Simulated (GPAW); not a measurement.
Input of a GPAW 26.7.0 run:

File run.py:

```python
from ase.dft.bandgap import bandgap
from ase.io import read, write
from ase.units import GPa
from gpaw import GPAW, PW

atoms = read('HgS.xyz')

calc = GPAW(mode=PW(600),
            xc='PBE',
            kpts={'size': (8, 8, 8), 'gamma': True},
            occupations={'name': 'methfessel-paxton', 'order': 0, 'width': 0.02},
            nbands=18,
            convergence={'density': 1e-05, 'energy': 1e-05},
            maxiter=150,
            txt='gpaw.txt')
atoms.calc = calc
energy = atoms.get_potential_energy()
forces = atoms.get_forces()
stress = atoms.get_stress()
calc.write('gs.gpw')
write('result.traj', atoms)
print(f'Energy: {energy:.6f} eV')
print('Forces (eV/A):')
print(forces.round(4))
print('Stress (GPa):', (stress / GPa).round(3))
print('Fermi level:', round(calc.get_fermi_level(), 4), 'eV')
print(f'Gap: {bandgap(calc)[0]:.4f} eV, direct: {bandgap(calc, direct=True)[0]:.4f} eV')
```

The input HgS.xyz:

```xyz
2
Lattice="0.0000000000 2.9258500000 2.9258500000 2.9258500000 0.0000000000 2.9258500000 2.9258500000 2.9258500000 0.0000000000" Properties=species:S:1:pos:R:3 pbc="T T T"
Hg     0.0000000000      0.0000000000      0.0000000000
S      4.3887750000      4.3887750000      4.3887750000
```

Potentials or basis: GPAW PAW data sets (gpaw-data 1.2.1), pw.

The run is started by

```sh
$ OMP_NUM_THREADS=1 python run.py
```

(1) Estimate the band gap on the k mesh.

(2) Predict the pressure.

## Answers

(1) none (metal or under the smearing width).

(2) 4.8 GPa.

Run time: the PBE single point behind this (2 atoms in its input) took 18 s of wall time on one thread of Arm Neoverse V1. The host was shared with other jobs, which can slow a run.
